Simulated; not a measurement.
Relaxed sheet of SiS$_{2}$:

```xyz
12
Lattice="5.8730 0.0000 0.0000 0.0000 7.6169 0.0000 0.0000 0.0000 32.1450" Properties=species:S:1:pos:R:3 pbc="T T F"
S     1.0637    4.8518   14.4788
S     4.0002    6.5735   14.4788
S     1.2030    0.8654   14.7167
S     4.1395    2.9431   14.7167
Si    2.0157    6.5815   15.2994
Si    4.9522    4.8438   15.2994
Si    3.9551    2.7731   16.8456
Si    1.0186    1.0353   16.8456
S     4.7678    4.6738   17.4283
S     1.8313    6.7515   17.4283
S     4.9072    1.0434   17.6662
S     1.9706    2.7650   17.6662
```

Theory: DFT PBE+D3(BJ), scalar-relativistic, plane waves, PAW. Cutoff 420 eV; k points 4×4×1 on the computed 12-atom cell (Γ-centred); Gaussian smearing, width 0.02 eV; no spin polarisation. The sheet is isolated along c (Coulomb cut-off).

Atoms relax at each strain; stress is positive in compression. Unstrained: gap 3.32 eV, thickness 3.187 Å.

**Question.** How does it respond to strain along y (x held) of -2, +2, +5 %?

**Answer.**
```tsv
strain (%)	ΔE (meV/cell)	σxx (N/m)	σyy (N/m)	gap	thickness (Å)
-2	6.2	0.22	0.24	3.22 eV	3.256
+2	6.6	-0.21	-0.22	3.31 eV	3.110
+5	35.7	-0.46	-0.47	3.37 eV	2.990
```

Wall times with 12 atoms in the input, where recorded: PBE+D3(BJ) cell relaxation (2 runs), 48 to 93 s each; PBE+D3(BJ) relaxation (3 runs), 72 s to 2 min each. They ran on 2 threads (processor not recorded). The times give a sense of scale, and aren't a controlled comparison. The program was a development build.
